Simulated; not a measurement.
A plane-wave DFT run (scalar-relativistic PAW potentials unless the input names others): input and command.

```yaml
crystal:
  lattice:
    - [9.0, 0.0, 0.0]
    - [0.0, 9.3, 0.0]
    - [0.0, 0.0, 3.5450520307]
  atoms:
    - { symbol: B, position: [0.5, 0.5, 0.0], spin: 0.5 }
    - { symbol: P, position: [0.5, 0.5, 0.5], spin: 0.5 }
basis:
  ecutwfc: 420
kpoints:
  mp_grid: { grid: [1, 1, 18] }
hamiltonian:
  xc: pbe
scf:
  occupations: { method: methfessel_paxton, width: 1.0 }
  max_iter: 80
output:
  forces: true
  eigenvalues: true
  stress: true
magnetization:
  spin_polarized: true
relax:
  adjacent_minimum: "off"
  f_tol: 0.01
  max_steps: 45
  cell: { fix: [a, b, alpha, beta, gamma], stress_tol: 0.03 }
```

```bash
dft run input.yaml --threads 2 --pin off --max-ram 5120MiB --backend cpu --events-out ev --progress --plain --runs-dir out
```

Abridged log:
```
The last accepted step is kept in <dir> (removed where the run ends without a failure and the disk answers)
band count auto-derived: 11 (N_el = 8.0; filled up to band 4; 9 by the electrons, moments and atoms)
Pseudopotentials: kind: paw
Pseudopotential: B, paw, valence charge 3, recommended cutoff 420 eV (normal)
Pseudopotential: P, paw, valence charge 5, recommended cutoff 420 eV (normal)
Functional definition: PBE
Crystal: 2 atoms, lattice volume = 296.721 Å³
Basis set: ecut = 420 eV, 5807 PW (Γ), exchange–correlation on 128×128×48 points (8 copies of the dense FFT grid, shifted against one another)
Bands: 11, of which v1, the nominal top of the filled ones, is band 4 counted from 1 (3 counted from 0)
Symmetry: 8 space group operations
Space group: Pmmm (ITA 47), of the structure as read, at distance tolerance 6.7e-5 Å
Magnetic group: BNS 47.249 (UNI 347), of the structure as read, at distance tolerance 6.7e-5 Å
k-points: 10 of 18
Initial density: superposition of atomic densities (neutral atoms: chi_scale 0, normalization atom)
Starting moments: Σ|m| = 1 μB on 2 of 2 sites
Initial wavefunctions: pseudopotential atomic-orbital guess
Functional: x = pbe(κ = 0.804, μ = 0.21951497), c = pbe(β = 0.06672455)
SCF iter   1: F=—  HF=-909.406473 eV  |F-HF|=—  |Δ(HF+E_count)|=         —  Δρ=1.34e-2 (↑9.66e-3 ↓1.34e-2) dr2=1.64e0  dr2_m=7.13e-2  M=0.196 μB ∫|m|=0.198 μB  β_m=0.30  ethr=3.10e-3  ⟨swp⟩=5.2  Hψ=1546  notcnv=0
SCF iter   2: F=—  HF=-909.129282 eV  |F-HF|=—  |Δ(HF+E_count)|=   2.77e-1  S|Δr|=    0.00e0  Δρ=8.94e-3 (↑5.98e-3 ↓8.94e-3) dr2=5.64e-1  dr2_m=4.32e-2  M=0.124 μB ∫|m|=0.128 μB  β_m=0.30  ethr=3.10e-3  ⟨swp⟩=2.5  Hψ=439  notcnv=0
SCF iter   3: F=—  HF=-908.966118 eV  |F-HF|=—  |Δ(HF+E_count)|=   1.63e-1  S|Δr|=    0.00e0  Δρ=4.53e-3 (↑3.14e-3 ↓4.53e-3) dr2=7.99e-2  dr2_m=2.41e-2  M=0.091 μB ∫|m|=0.097 μB  β_m=0.30  ethr=3.10e-3  ⟨swp⟩=2.6  Hψ=310  notcnv=0
SCF iter   4: F=—  HF=-908.955316 eV  |F-HF|=—  |Δ(HF+E_count)|=   1.08e-2  S|Δr|=    0.00e0  Δρ=2.43e-3 (↑2.43e-3 ↓2.21e-3) dr2=4.66e-3  dr2_m=1.35e-2  M=0.066 μB ∫|m|=0.073 μB  β_m=0.30  ethr=9.99e-4  ⟨swp⟩=2.0  Hψ=446  notcnv=0
SCF iter   5: F=—  HF=-908.964850 eV  |F-HF|=—  |Δ(HF+E_count)|=   9.53e-3  S|Δr|=    0.00e0  Δρ=1.67e-3 (↑1.65e-3 ↓1.67e-3) dr2=2.79e-5  dr2_m=7.45e-3  M=0.050 μB ∫|m|=0.061 μB  β_m=0.30  ethr=5.83e-5  ⟨swp⟩=2.0  Hψ=287  notcnv=0
SCF iter   6: F=—  HF=-908.970118 eV  |F-HF|=—  |Δ(HF+E_count)|=   5.27e-3  S|Δr|=    0.00e0  Δρ=1.24e-3 (↑1.24e-3 ↓1.24e-3) dr2=3.79e-6  dr2_m=4.17e-3  M=0.038 μB ∫|m|=0.054 μB  β_m=0.30  ethr=3.49e-7  ⟨swp⟩=2.8  Hψ=371  notcnv=0
SCF iter   7: F=—  HF=-908.973086 eV  |F-HF|=—  |Δ(HF+E_count)|=   2.97e-3  S|Δr|=    0.00e0  Δρ=9.29e-4 (↑9.29e-4 ↓9.27e-4) dr2=1.11e-6  dr2_m=2.34e-3  M=0.029 μB ∫|m|=0.049 μB  β_m=0.30  ethr=4.74e-8  ⟨swp⟩=3.5  Hψ=390  notcnv=0
Mixer restart at iter 7: flushing history
spin-set hold released at iteration 7 (site moments contracting): the magnetisation degrees of freedom join the quasi-Newton model from the next iteration; the mixer history was flushed
SCF iter   8: F=—  HF=-908.974774 eV  |F-HF|=—  |Δ(HF+E_count)|=   1.69e-3  S|Δr|=    0.00e0  Δρ=7.00e-4 (↑7.00e-4 ↓6.96e-4) dr2=2.39e-7  dr2_m=1.33e-3  M=0.023 μB ∫|m|=0.045 μB  β_m=0.65  ethr=1.39e-8  ⟨swp⟩=3.1  Hψ=397  notcnv=0
   ...
SCF iter   7: F=-909.089396 eV  HF=-909.089396 eV  |F-HF|=4.66e-11  |Δ(HF+E_count)|=  2.47e-10  S|Δr|=    0.00e0  Δρ=1.04e-7 (↑9.50e-8 ↓1.04e-7) dr2=5.15e-13  dr2_m=2.60e-11  M= 0.000 μB ∫|m|=0.000 μB  β_m=0.96  ethr=1.00e-12  ⟨swp⟩=1.0  Hψ=626  notcnv=0
SCF iter   8: F=-909.089396 eV  HF=-909.089396 eV  |F-HF|=3.07e-12  |Δ(HF+E_count)|=  1.37e-10  S|Δr|=    0.00e0  Δρ=3.32e-8 (↑3.32e-8 ↓2.18e-8) dr2=9.53e-13  dr2_m=1.91e-12  M=0.000 μB ∫|m|=0.000 μB  ethr=1.00e-12  ⟨swp⟩=1.0  Hψ=626  notcnv=0
the starting moments were not kept: the SCF closed with an absolute magnetisation of 7.4e-6 μB, where they sum to 1 μB in size (2 sites). That is at most 0.1 of that sum. Measured as dr2_m measures the in/out step, that magnetisation stands 7.7e-12 eV from none, at or under the dr2_threshold of 9.2e-8 eV: it is no larger than a step whose dr2_m would equal this threshold.
SCF 4 converged in 8 iterations: F = -909.089396 eV  dr2 = 9.53e-13
relax step   4: F+E_penalty+E_count = -909.08939625 eV  Δ(F+E_penalty+E_count) = -2.696e-4 eV  max|allowed force component| = 7.889e-31 eV/Å  Δτ_max = 0.0000 Å  P = +0.001 GPa  Ω = 286.697 Å³  energy of the carried Pulay correction = +5.436e-4 eV  fix = [a, b, alpha, beta, gamma]  reactions: a +0.008, b +0.006 GPa (8 SCF iters, dr2 threshold 9.20e-8 eV, accepted)
Initial wavefunctions: pseudopotential atomic-orbital guess (no wavefunctions were taken with the density)
SCF iter   1: F=—  HF=-909.088998 eV  |F-HF|=—  |Δ(HF+E_count)|=         —  Δρ=9.76e-6 (↑9.75e-6 ↓9.76e-6) dr2=1.08e-7  dr2_m=1.97e-12  M=0.000 μB ∫|m|=0.000 μB  β_m=0.30  ethr=1.25e-6  ⟨swp⟩=3.7  Hψ=2344  notcnv=0
SCF iter   2: F=—  HF=-909.089019 eV  |F-HF|=—  |Δ(HF+E_count)|=   2.12e-5  S|Δr|=    0.00e0  Δρ=6.89e-6 (↑6.89e-6 ↓6.89e-6) dr2=5.11e-8  dr2_m=1.51e-12  M=0.000 μB ∫|m|=0.000 μB  β_m=0.53  ethr=1.34e-9  ⟨swp⟩=3.6  Hψ=376  notcnv=0
SCF iter   3: F=—  HF=-909.089020 eV  |F-HF|=—  |Δ(HF+E_count)|=   3.27e-7  S|Δr|=    0.00e0  Δρ=2.14e-6 (↑2.12e-6 ↓2.14e-6) dr2=2.71e-8  dr2_m=7.49e-13  M= 0.000 μB ∫|m|=0.000 μB  β_m=0.45  ethr=6.39e-10  ⟨swp⟩=2.7  Hψ=312  notcnv=0
SCF iter   4: F=—  HF=-909.089020 eV  |F-HF|=—  |Δ(HF+E_count)|=   2.01e-8  S|Δr|=    0.00e0  Δρ=1.95e-7 (↑1.85e-7 ↓1.95e-7) dr2=2.69e-10  dr2_m=4.66e-13  M= 0.000 μB ∫|m|=0.000 μB  β_m=0.42  ethr=3.39e-10  ⟨swp⟩=2.0  Hψ=294  notcnv=0
SCF iter   5: F=—  HF=-909.089020 eV  |F-HF|=—  |Δ(HF+E_count)|=  4.16e-10  S|Δr|=    0.00e0  Δρ=1.14e-7 (↑1.09e-7 ↓1.14e-7) dr2=7.25e-11  dr2_m=3.83e-13  M= 0.000 μB ∫|m|=0.000 μB  β_m=0.71  ethr=3.36e-12  ⟨swp⟩=2.4  Hψ=309  notcnv=0
SCF iter   6: F=-909.089020 eV  HF=-909.089020 eV  |F-HF|=1.59e-12  |Δ(HF+E_count)|=  8.98e-12  S|Δr|=    0.00e0  Δρ=2.05e-8 (↑2.05e-8 ↓1.71e-8) dr2=2.15e-12  dr2_m=1.31e-13  M= 0.000 μB ∫|m|=0.000 μB  ethr=1.00e-12  ⟨swp⟩=5.0  Hψ=900  notcnv=0
the search or the solves at the SCF's close seem to have found levels that the self-consistency loop had missed (the run counts 2). By its estimate they hold under 1e-12 electrons; where the run keeps them, the occupations were computed again with them
the starting moments were not kept: the SCF closed with an absolute magnetisation of 2.0e-6 μB, where they sum to 1 μB in size (2 sites). That is at most 0.1 of that sum. Measured as dr2_m measures the in/out step, that magnetisation stands 6.1e-13 eV from none, at or under the dr2_threshold of 7.2e-12 eV: it is no larger than a step whose dr2_m would equal this threshold.
SCF 5 converged in 6 iterations: F = -909.089020 eV  dr2 = 2.15e-12
SCF converged after 6 iterations
Stability not checked: this state was not tested for a lower state beside it, because cold or Methfessel-Paxton smearing, or corrected tetrahedra, fill the levels in a way that the test cannot read (fill_not_monotonic; see scf.lower_state_search)
Magnetization:  0.0000 μB (4.0000 up, 4.0000 down)
Absolute magnetization: 0.0000 μB (∫|ρ↑−ρ↓|, with the PAW one-centre terms)
Spin contamination: 0.0000 ħ² per cell (⟨S²⟩ above its minimum at these occupations)
Per-site moments (μB) at R_I (Å): [(-4.22794085e-7, 0.70646728), (2.63977292e-7, 0.70646728)]
Free energy (F): -909.089020 eV
Harris-Foulkes:  -909.089020 eV  (|F-HF|=1.59e-12)
Internal energy: -909.134210 eV  (E = F + TS)
E sigma→0 (E₀):  -909.100317 eV
Entropy (-TS):   0.045190 eV (22.595 meV/atom)
Fermi energy:    -4.159379 eV
Step filling:    the computed levels leave a gap of 0.6459 eV = 0.6 smearing widths at the electron count; against every level under it full and every level over it empty, smearing changes F+E_penalty+E_count by +32.817 meV and its σ→0 estimate by +21.519 meV
--- Forces (eV/Å), atoms counted from 1 ---
  atom   1  B      0.00000000     0.00000000     0.00000000
  atom   2  P      0.00000000     0.00000000     0.00000000
--- Stress (GPa, compression-positive) ---
        0.006803       0.000000       0.000000
        0.000000       0.004918       0.000000
        0.000000       0.000000      -0.014578
  P = ⅓ Tr σ = -0.0010 GPa (-0.010 kbar)
--- Relaxed structure (4 steps of the walk, 4 accepted, 1 SCFs on fresh bases) ---
  F+E_penalty+E_count = -909.08901953 eV   max|allowed force component| = 2.367e-30 eV/Å   (the final SCF, on the basis selected at the relaxed cell)
  cell:  # Å, volume = 286.6973 Å³
    - [9.0, 0.0, 0.0]
    - [0.0, 9.3, 0.0]
    - [0.0, 0.0, 3.42529594]
  atoms:
    - { symbol: B, position: [0.5, 0.5, 0.0] }
    - { symbol: P, position: [0.5, 0.5, 0.5] }
```

Problem. What should be changed?

Solution. The fault is a smearing of electronvolts (scf.occupations: {"method": "gaussian", "width": 0.05} → {"method": "methfessel_paxton", "width": 1.0}, the first being the value of the sound run). Setting it back cures it. The run converged all the same, with an energy at zero smearing 10.10 meV/atom above the reference's, a relaxed volume of 143.35 Å³/atom, pressure 0.00 GPa (averaged over a cell that holds vacuum), largest force 0.000 eV/Å, gap on the mesh 0.65 eV, so convergence alone doesn't show that an input is right. A reference run from the same start on usual settings converged, and the end of its own relaxation has a relaxed volume of 143.54 Å³/atom, pressure 0.00 GPa (averaged over a cell that holds vacuum), largest force 0.000 eV/Å, gap on the mesh 0.60 eV.

The run took 75 s on 2 threads of Intel(R) Xeon(R) Processor @ 2.50GHz (Skylake/Cascade Lake), on a shared host, peak memory 0.49 GiB.